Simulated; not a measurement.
Density of states of BaAgBi (P6_3/mmc, a = 5.810 Å, b = 5.810 Å, c = 7.030 Å, α = 90.00°, β = 90.00°, γ = 120.00°), in states per eV and primitive cell, averaged over bins of 0.3 eV. The calculation used DFT PBE, scalar-relativistic, plane waves, PAW.

Plane waves to 420 eV, a k mesh through Γ of 9×9×6 on the computed 6-atom cell and Gaussian smearing (0.10 eV); no spin polarisation.

The cell is relaxed at this level. The states (both spins) are summed by tetrahedra on a 14×14×9 mesh at the self-consistent density. Energies are bin centres; the table starts no lower than −8 eV and ends at 6 eV, or lower where the solved bands end.

It is a metal at this level.

```
E − E_F (eV) total Bi 6p Ag 4d Ag 5s Ba 6s
       -4.00  15.41   0.47  14.56   0.20   0.09
       -3.70  45.75   0.72  44.57   0.12   0.11
       -3.40   5.51   0.05   5.33   0.10   0.00
       -3.10   0.16   0.05   0.02   0.07   0.01
       -2.80   5.10   1.77   0.40   2.19   0.36
       -2.50   2.78   1.12   0.20   0.91   0.32
       -2.20   2.04   0.92   0.13   0.53   0.27
       -1.90   1.88   1.04   0.10   0.35   0.24
       -1.60   2.90   1.89   0.11   0.34   0.31
       -1.30   5.42   4.11   0.13   0.40   0.21
       -1.00   8.04   6.44   0.24   0.30   0.15
       -0.70   6.77   5.41   0.27   0.22   0.06
       -0.40   3.97   3.16   0.15   0.11   0.04
       -0.10   1.14   0.83   0.03   0.10   0.02
        0.20   1.03   0.55   0.02   0.26   0.02
        0.50   2.53   0.91   0.03   0.99   0.12
        0.80   6.49   2.68   0.05   2.37   0.20
        1.10   2.66   1.05   0.02   1.00   0.05
        1.40   0.82   0.11   0.00   0.14   0.05
        1.70   1.50   0.07   0.00   0.06   0.08
        2.00   3.18   0.14   0.01   0.06   0.26
        2.30   4.04   0.18   0.01   0.07   0.36
        2.60   5.78   0.22   0.01   0.13   0.51
        2.90   4.16   0.19   0.01   0.17   0.31
        3.20   4.23   0.24   0.01   0.16   0.40
        3.50   5.45   0.31   0.01   0.17   0.40
        3.80   5.87   0.29   0.01   0.12   0.31
        4.10   7.46   0.31   0.02   0.09   0.32
        4.40   8.81   0.33   0.02   0.09   0.47
        4.70   5.63   0.18   0.01   0.06   0.34
        5.00   3.64   0.13   0.01   0.08   0.28
        5.30   4.75   0.18   0.01   0.14   0.29
```

The columns after the total are the main Löwdin projections on the occupied valence shells of the potentials; 3 others are left out. The rest of the total lies in those, in shells that are empty in the free atom, which aren't projected, and between the atoms.

Spin-orbit coupling is left out, which matters for the bands of heavy elements.

Cost: 1 run of about 2.4 core-minutes, on Arm Neoverse V2 (shared hosts).